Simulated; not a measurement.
# MgBr2: frozen-core PAW against all-electron methods

```yaml
crystal:
  lattice:
    - [3.81000, 0.00000, 0.00000]
    - [-1.90500, 3.29956, 0.00000]
    - [0.00000, 0.00000, 6.26000]
  atoms:
    - { symbol: Mg, position: [0.00000, 0.00000, 0.00000] }
    - { symbol: Br, position: [0.33333, 0.66667, 0.25000] }
    - { symbol: Br, position: [0.66667, 0.33333, 0.75000] }
```

Atoms are numbered in the order listed.

The cell is COD entry 9009107, as deposited and not checked against the literature; nothing was relaxed. Its inner coordinates are ideal values, not refined ones.

Methods: DFT, PBE, PAW with the program's default frozen-core files, scalar-relativistic; DFT, PBE, all-electron LAPW, scalar-relativistic.

For PAW: a Γ-centred 9×9×5 k mesh, Fermi–Dirac smearing of 0.02 eV, cutoff 420 eV, no spin polarisation. LAPW targets a basis error of 1 meV/atom. The runs share mesh, smearing and spin set-up. Plane-wave (PAW) pressures include the program's estimate of the Pulay term.

Stress and pressure are positive in compression.

Levels count from the top of the valence band.

PAW results:

```
                      quantity     PAW
                pressure (GPa)    0.80
               stress xx (GPa)    1.16
               stress zz (GPa)    0.08
        force on Br2, z (eV/Å)  -0.344
                 band gap (eV)   4.270
highest filled level at A (eV)  -0.171
  lowest empty level at A (eV)   5.592
highest filled level at H (eV)  -0.533
  lowest empty level at H (eV)   6.478
highest filled level at Γ (eV)   0.000
  lowest empty level at Γ (eV)   4.270
```

Q: What does full-potential LAPW give for the same quantities?

A: 
| quantity | LAPW |
| --- | --- |
| pressure (GPa) | 0.79 |
| stress xx (GPa) | 1.15 |
| stress zz (GPa) | 0.07 |
| force on Br2, z (eV/Å) | -0.346 |
| band gap (eV) | 4.270 |
| highest filled level at A (eV) | -0.170 |
| lowest empty level at A (eV) | 5.594 |
| highest filled level at H (eV) | -0.533 |
| lowest empty level at H (eV) | 6.478 |
| highest filled level at Γ (eV) | 0.000 |
| lowest empty level at Γ (eV) | 4.270 |

Cost: of two timed runs behind this (inputs of 3 atoms), the shorter took 17 s of wall time and the longer 18 s, on one thread (processor not recorded). Launch command: `dft run input.yaml --threads 1 --pin off --max-ram 3072MiB --backend cpu --events-out ev --progress --plain --runs-dir out`. The program was a development build.
